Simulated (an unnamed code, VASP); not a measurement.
# TiH in VASP and in the unnamed code

File INCAR:

```
PREC     = Accurate       # precision mode
ENCUT    = 520            # plane-wave cutoff, eV
EDIFF    = 1E-7           # SCF threshold, eV
ISMEAR   = 0              # smearing method
SIGMA    = 0.1            # smearing width, eV
LREAL    = F              # projectors in reciprocal space
LASPH    = T              # aspherical terms in the spheres
NELM     = 100            # most SCF steps
ALGO     = Normal         # electronic algorithm
ISIF     = 2              # what is computed and relaxed
LWAVE    = F              # write WAVECAR
LCHARG   = F              # write CHGCAR
GGA      = PE             # functional
NBANDS   = 21             # bands
```

KPOINTS

```
Automatic mesh
0
Gamma
  6 6 4
```

The input POSCAR:

```
TiH
1.0
    2.9474928400      0.0000000000      0.0000000000
    0.0000000000      2.9474928400      0.0000000000
    0.0000000000      0.0000000000      4.5681405100
Ti H
2 2
Direct
    0.5000000000      0.0000000000      0.5000000000
    0.0000000000      0.5000000000      0.0000000000
    0.0000000000      0.0000000000      0.2500000000
    0.0000000000      0.0000000000      0.7500000000
```

Input for the unnamed code:

```yaml
crystal:
  lattice:
    - [2.947493, 0.0, 0.0]
    - [0.0, 2.947493, 0.0]
    - [0.0, 0.0, 4.568141]
  atoms:
    - { symbol: Ti, position: [0.5, 0.0, 0.5] }
    - { symbol: Ti, position: [0.0, 0.5, 0.0] }
    - { symbol: H, position: [0.0, 0.0, 0.25] }
    - { symbol: H, position: [0.0, 0.0, 0.75] }
basis:
  ecutwfc: 420
kpoints:
  mp_grid: { grid: [6, 6, 4] }
hamiltonian:
  xc: pbe
scf:
  occupations: { method: gaussian, width: 0.1 }
output:
  forces: true
  stress: true
  eigenvalues: true
```

The cell comes from a database or a generator and needn't be the stable form of this composition.

Alike in both runs: task single point; functional PBE; k mesh 6 × 6 × 4; occupations gaussian, width 0.1 eV; no spin polarisation.

|  | VASP | unnamed code |
| --- | --- | --- |
| version | VASP 6.6.1 | unnamed code |
| potentials or method | VASP PAW PBE potentials, release 64 (Ti_sv, H) | scalar-relativistic, plane waves, PAW |
| plane-wave cutoff (eV) | 520 | 420 |
| valence electrons in the cell | 26 | 26 |

```tsv
	VASP	unnamed code	unnamed code less VASP
gap on the k mesh at the Fermi level (eV)	none	none	-
pressure (GPa)	0.9	1.0	+0.07
largest component of the traceless stress (GPa)	0.16	0.14	-0.021
```

A gap of «none» marks a metal or a gap that the smearing closes.
